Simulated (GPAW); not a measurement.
Runs of GPAW 26.7.0 on CSO. Symmetry: R3m, No. 160, trigonal system. Conventional cell: a = 6.588 Å, b = 6.588 Å, c = 6.071 Å, α = 90.00°, β = 90.00°, γ = 120.00°. S (site symmetry 3m) has 1 C at 1.56 Å as nearest neighbours. O (site symmetry 3m) is surrounded by 1 C at 1.18 Å. C (site symmetry 3m) is surrounded by 1 O at 1.18 Å. The cell comes from a database or a generator and needn't be the stable form of this composition.

```tsv
cell	target pressure	gap on the mesh (eV)	pressure (GPa)	largest force (eV/Å)
relaxed to 2 GPa	2 GPa	4.29	2.0	0.01
relaxed to 10 GPa	10 GPa	3.50	10.0	-
relaxed to 5 GPa	5 GPa	(b)	5.0	0.01
relaxed to 30 GPa	30 GPa	2.50	30.0	-
relaxed to 20 GPa	20 GPa	(a)	19.9	0.01
```

Alike in all rows: task relaxation of cell and atoms; level PBEsol; potentials or basis PAW data sets generated in the run's folder for this functional, pw; no spin polarisation; k mesh 5 × 5 × 5; cutoff (eV) 800; smearing fermi-dirac 0.05 eV.

Task: Fill in the values left out.

Result: (a) 2.95; (b) 3.91.

Caveats: the real-space grid changes only in steps as the cell moves; an odd mesh through Γ misses points on the zone boundary, where band edges often lie.

Run times: 5 timed runs behind this (PBEsol cell relaxation; inputs of 3 atoms) needed 2.9 to 3.9 min of wall time each (median 3.4 min), on one thread of Arm Neoverse V2. The hosts were shared, so the times are rough.
